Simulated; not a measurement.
## Cu2O3: how the energy converges with the cutoff

Cu2O3, P1, a = 6.160 Å, b = 6.103 Å, c = 5.057 Å, α, β, γ = 94.3°, 95.8°, 148.0°. The program: PBE, PAW, cutoff varied, Γ-centred 10×10×6 mesh on 10 atoms, Gaussian smearing 0.01 eV; no spin polarisation. Single points at one geometry with displaced atoms, the cutoff alone changed; ΔE is the energy at zero smearing over the run at 600 eV. The runs up to 350 eV lie under the cutoff recommended for these PAW datasets.

```
cutoff (eV)  ΔE (meV/atom)
        200       10288.79
        250        2084.35
        300         390.30
        350          64.84
        420              ?
```

Question: Assume ΔE falls exponentially with the cutoff, fit y = ln ΔE against x, the cutoff in eV, to the other rows, and predict the missing value.

Answer: y = 9.239, 7.642, 5.967, 4.172. Means x = 275.0, y = 6.7550; Σ(Δx)² = 12500, ΣΔxΔy = -421.9; the slope is their ratio. y = 16.04 − 0.03375 x, a factor of ten per 68 eV. At 420 eV this gives ΔE = 6.46 meV/atom. The run gave 5.28, a ratio of 1.22. The decay is steady over these rows.

Cost: 6 runs of about 28 core-minutes in all, on Intel Xeon Processor @ 2.50GHz (Skylake/Cascade Lake) (shared hosts).